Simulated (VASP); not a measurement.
InAs, 4 atoms in the cell. Symmetry: P6_3mc, No. 186, hexagonal system. Conventional cell: a = 4.311 Å, b = 4.311 Å, c = 7.089 Å, α = 90.00°, β = 90.00°, γ = 120.00°. Around In (site symmetry 3m) lie 4 As at 2.64 to 2.65 Å. As (site symmetry 3m) is surrounded by 4 In at 2.64 to 2.65 Å. Measurements of this composition are mostly on another form, of space group No. 216.

| Quantity | Value |
| --- | --- |
| Program | VASP 6.6.1 |
| Task | relaxation of cell and atoms |
| Functional | BEEF-vdW |
| Potentials or basis | VASP PAW PBE potentials, release 64 (In_d, As) |
| Cutoff | 600 eV |
| k mesh | 7 × 7 × 4 |
| Occupations | fermi-dirac, width 0.05 eV |
| Spin | no spin polarisation |
| Further INCAR settings | ALGO = Fast; EDIFF = 1e-06; IBRION = 2; EDIFFG = -0.01; NSW = 60; ISIF = 3 |

Potentials or basis: VASP PAW PBE potentials, release 64 (In_d, As).

Command:

```console
$ cat potpaw_PBE.64/In_d/POTCAR potpaw_PBE.64/As/POTCAR > POTCAR
$ mpirun -np 1 vasp_std > vasp.out
```

Hardware: 1 thread of Intel(R) Xeon(R) Platinum 8488C (Sapphire Rapids), on a shared host.

Question: Estimate the wall time of this run.

Answer: It took 17 min on 1 thread of Intel(R) Xeon(R) Platinum 8488C (Sapphire Rapids), with other jobs on the host, peak memory 0.69 GiB. Counts: scf iterations 80, k points 24, ion steps 9.
